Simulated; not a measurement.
## Ge2Mo under changes of volume

One of the cells (15.041 Å³/atom); the others are scaled copies at fixed shape and fractional positions:

```xyz
3
Lattice="-1.6601 1.6601 4.0932 1.6601 -1.6601 4.0932 1.6601 1.6601 -4.0932" Properties=species:S:1:pos:R:3 pbc="T T T"
Mo    0.0000    0.0000    0.0000
Ge    0.0000    0.0000    2.7697
Ge    0.0000    0.0000    5.4167
```

The cell comes from a database or a generator and needn't be the stable form of this composition.

| Property | Result |
| --- | --- |
| Program | unnamed code |
| Functional | LDA |
| Potentials or basis | all-electron LAPW, scalar-relativistic |
| Cutoff | 239 eV (chosen from the basis error) |
| Basis error allowed | 0.002 eV/atom |
| k mesh | 11 × 11 × 11 |
| Occupations | fermi-dirac, width 0.05 eV |
| Spin | no spin polarisation |

```tsv
volume (Å³/atom)	energy over the lowest point (meV/atom)	pressure (GPa)	largest force (eV/Å)
14.138	6.91	6.0	0.185
14.439	0.00	1.6	0.115
14.740	0.87	-2.3	0.051
15.041	?	?	?
15.341	22.54	-8.9	0.066
15.642	41.89	-11.6	0.119
15.943	66.07	-14.0	0.168
```

Task: What does the run at 15.041 Å³/atom give?

Result: Energy over the lowest point 8.64 meV/atom; pressure -5.8 GPa; largest force 0.010 eV/Å.

Worked out: A Birch-Murnaghan fit of order 3 (a polynomial in V^(-2/3)) to the other rows has its minimum at 14.55 Å³/atom with B0 = V·E''(V) = 191 GPa and B' = 4.8 at fixed shape and positions, which overstates the stiffness. It gives 8.67 meV/atom at 15.041 Å³/atom, against the run's 8.64, and -dE/dV = -5.8 GPa, against -5.8.

Energies are extrapolated to zero smearing.

The runs don't all hold the same shells in valence.

Run times: 7 timed runs behind this (LDA single point; inputs of 3 atoms) took 30 to 35 s of wall time each (median 34 s), on 2 threads of Arm Neoverse V1. Launch command: `dft run input.yaml --threads 2 --pin off --max-ram 8192MiB --backend cpu --events-out ev --progress --plain --runs-dir out`. The hosts were shared, so the times are rough. The program was a development build.
